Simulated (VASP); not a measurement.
Input of a VASP 6.6.1 run:

Contents of INCAR:

```
SYSTEM = AlP
PREC     = Accurate       ! precision mode
ENCUT    = 500            ! plane-wave cutoff, eV
EDIFF    = 1E-6           ! SCF threshold, eV
ISMEAR   = 0              ! smearing method
SIGMA    = 0.01           ! smearing width, eV
LREAL    = .FALSE.        ! projectors in reciprocal space
LASPH    = .TRUE.         ! aspherical terms in the spheres
NELM     = 120            ! most SCF steps
ALGO     = Normal         ! electronic algorithm
ISIF     = 2              ! what is computed and relaxed
LWAVE    = .FALSE.        ! write WAVECAR
LCHARG   = .FALSE.        ! write CHGCAR
GGA      = PE             ! functional
NBANDS   = 11             ! bands
GGA_COMPAT= .FALSE.
```

The input KPOINTS:

```
Automatic mesh
0
G
  8 8 8
  0 0 0
```

File POSCAR:

```
AlP
1.0
    0.0000000000      2.7392607946      2.7392607946
    2.7392607946      0.0000000000      2.7392607946
    2.7392607946      2.7392607946      0.0000000000
Al P
1 1
Direct
    0.0000000000      0.0000000000      0.0000000000
    0.2500000000      0.2500000000      0.2500000000
```

Potentials or basis: VASP PAW PBE potentials, release 64 (Al, P).

Command:

```bash
$ cat potpaw_PBE.64/Al/POTCAR potpaw_PBE.64/P/POTCAR > POTCAR
$ mpirun -np 1 vasp_std > vasp.out
```

Task: Predict the band gap on the k mesh.

Result: 1.60 eV, indirect (least direct gap 3.22 eV).

Task: Predict the pressure.

Result: 1.3 GPa.

**The experiment to reproduce.**

A printed reference work, data compilation reports, for a bulk crystal of AlP at 4.2 K: band gap 2.505 eV (indirect).

Against the measured gap of AlP, 2.505 eV (indirect; 4.2 K; a printed reference work, data compilation), the calculated 1.60 eV is off by -0.91 eV. The value is that of PBE on a finite k mesh, which can miss the band edges, without temperature or zero-point motion. Semilocal functionals fall short of measured gaps as a rule.

Cost: the PBE single point behind this (2 atoms in its input) needed 21 s (wall time) on one MPI rank of AMD EPYC 7R13. The host was shared, so the time is rough.
